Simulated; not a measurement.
**CdIn₂O₄, one structure, two calculations**

Cell: a computed structure from the Materials Project (it need not be an observed phase).

```cif
data_CdIn2O4
_symmetry_space_group_name_H-M 'Imma'
_symmetry_Int_Tables_number 74
_cell_length_a 6.4841
_cell_length_b 6.6686
_cell_length_c 9.3205
_cell_angle_alpha 90.000
_cell_angle_beta 90.000
_cell_angle_gamma 90.000
loop_
_atom_site_label
_atom_site_type_symbol
_atom_site_symmetry_multiplicity
_atom_site_Wyckoff_symbol
_atom_site_fract_x
_atom_site_fract_y
_atom_site_fract_z
Cd Cd 4 d 0.7500 0.7500 0.2500
In3 In 4 e 0.0000 0.2500 0.1336
In5 In 4 b 0.0000 0.5000 0.5000
O7 O 8 i 0.7309 0.7500 0.9980
O9 O 8 h 0.5000 0.9952 0.2347
```

One atom of each set is listed; the run and its k-mesh use a cell of 14 atoms with edges of 6.58, 6.58, 6.58 Å.

First run. All values are calculated (DFT, PBE, plane waves and PAW, scalar-relativistic, 420 eV cutoff, Γ-centred 7×7×7 k-points, Fermi–Dirac smearing 0.05 eV), not measured.

```json
{"site": "Cd", "V_zz (10²¹ V/m²)": "-3.13", "η": "0.94"}
{"site": "In3", "V_zz (10²¹ V/m²)": "1.40", "η": "0.39"}
{"site": "In5", "V_zz (10²¹ V/m²)": "-5.02", "η": "0.42"}
{"site": "O7", "V_zz (10²¹ V/m²)": "6.32", "η": "0.64"}
{"site": "O9", "V_zz (10²¹ V/m²)": "7.07", "η": "0.43"}
```

Second run. The same atoms and settings, except that the functional is r2SCAN and the cutoff is 500 eV.

**Question.** What does the second run give?

**Answer.** 

```csv
site,V_zz,η,change of V_zz
Cd,-3.36,0.99,-0.23
In3,1.52,0.44,+0.12
In5,-5.04,0.45,-0.02
O7,6.11,0.68,-0.21
O9,6.96,0.44,-0.11
```

The largest change of V_zz is on Cd, from -3.13 to -3.36. In per cent, |V_zz| changes by +7 on Cd, 0 on In, -3 to -2 on O (all sites that start above 2). The first run finds no gap above 0.1 eV, the second does.

Without spin–orbit coupling (the program notes it for Cd and In) the gradients can shift by some per cent, and by up to a factor of two, as the program warns.
For the first run: With no gap above 0.1 eV, as in a metal, the gradients can converge slowly in k. Semilocal functionals make gaps too small and can close them, so the real compound need not be a metal.
For the second run: At this cell the r2SCAN pressure is -6 GPa, so with r2SCAN the cell would shrink if it were relaxed. The entry's cell may itself be off. With a gap of 0.5 eV on this mesh, the gradients can still move by some per cent as the k-mesh gets denser.

Time and hardware: of two timed runs behind this (inputs of 14 atoms), the shorter took 99 s of wall time and the longer 2.9 min, on one thread of Arm Neoverse V1. Launch command: `dft run input.yaml --threads 1 --pin off --max-ram 2560MiB --backend cpu --events-out ev --progress --plain --runs-dir out`. The hosts were shared with other jobs. The program was a development build.
